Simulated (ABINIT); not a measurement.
The system is SiC (Moissanite 3C).

```xyz
2
Lattice="0.0000 2.1790 2.1790 2.1790 0.0000 2.1790 2.1790 2.1790 0.0000" Properties=species:S:1:pos:R:3 pbc="T T T"
Si    0.0000    0.0000    0.0000
C     3.2685    3.2685    3.2685
```

Base run:

```yaml
Program: ABINIT 10.8.3 (patched build)
Functional: RPBE
Potentials_or_basis: JTH PAW PBE v2.0
Cutoff: 626 eV
k_mesh: 10 × 10 × 10
Occupations: fermi-dirac, width 0.05 eV
Spin: no spin polarisation
```

Its results: band gap on the k mesh 1.38 eV, indirect (least direct gap 4.58 eV); pressure 5.8 GPa.

**Question.** After a change of settings the same cell gave: band gap on the k mesh 1.28 eV, indirect (least direct gap 4.50 eV); pressure -0.6 GPa. Which change was it?
A. functional from RPBE to BLYP
B. functional from RPBE to WC
C. functional from RPBE to PW91
D. functional from RPBE to r2SCAN

**Answer.** B.

WC binds more tightly than RPBE, so the same cell stands under less pressure.

Caveats: the PAW data sets were made with another functional, which shifts forces and pressure a little.

Runs at the PBE level aren't shown here.

Cost: 10 timed runs behind this (inputs of 2 atoms) needed 8 to 36 s of wall time each (median 11 s), on one thread of Arm Neoverse V2. For example: WC single point, 9.1 s; BLYP single point, 11 s; PW91 single point, 12 s; r2SCAN single point, 36 s. This isn't a like-for-like benchmark. The hosts were shared, so the times are rough.
